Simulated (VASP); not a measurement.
A run of VASP 6.6.1 is set up as follows.

The input INCAR:

```
SYSTEM = NiO2
  ALGO = Fast
  EDIFF = 1E-6
  ENCUT = 520
  GGA = PS
  ISIF = 2
  ISMEAR = 0
  ISPIN = 2
  LASPH = .True.
  LCHARG = .False.
  LDAU = .True.
  LDAUJ = 0 0
  LDAUL = 2 -1
  LDAUPRINT = 1
  LDAUTYPE = 2
  LDAUU = 5.5 0
  LMAXMIX = 4
  LORBIT = 11
  LREAL = .False.
  LWAVE = .False.
  MAGMOM = 1 1 0 0 0 0
  NBANDS = 35
  NELM = 150
  PREC = Accurate
  SIGMA = 0.05
```

KPOINTS

```
k-points
0
Gamma
  9 9 3
  0 0 0
```

POSCAR

```
NiO2
1.0
    2.4376995600     -1.4070497400      0.0000000000
    2.4376995600      1.4070497400      0.0000000000
   -3.2146394200      0.0000000000      9.0506183600
Ni O
2 4
Direct
    0.0000000000      0.0000000000      0.0000000000
    0.0000000000      0.0000000000      0.5000000000
    0.7380000000      0.7380000000      0.1155000000
    0.2620000000      0.2620000000      0.3845000000
    0.7380000000      0.7380000000      0.6155000000
    0.2620000000      0.2620000000      0.8845000000
```

Potentials or basis: VASP PAW PBE potentials, release 64 (Ni, O).

The run is started by

```sh
$ cat potpaw_PBE.64/Ni/POTCAR potpaw_PBE.64/O/POTCAR > POTCAR
$ mpirun -np 1 vasp_std > vasp.out
```

(1) What does it give for the band gap on the k mesh?

(2) Predict the largest force.

Results:

(1) 1.03 eV.

(2) 2.342 eV/Å.

Caveat: the PAW data sets were made with another functional, which shifts forces and pressure a little; an odd mesh through Γ misses points on the zone boundary, where band edges often lie.

Cost: the PBEsol+U single point behind this (6 atoms in its input) took 13 min of wall time on one MPI rank of Intel Xeon Platinum 8375C (Ice Lake). The host was shared with other jobs, which can slow a run.
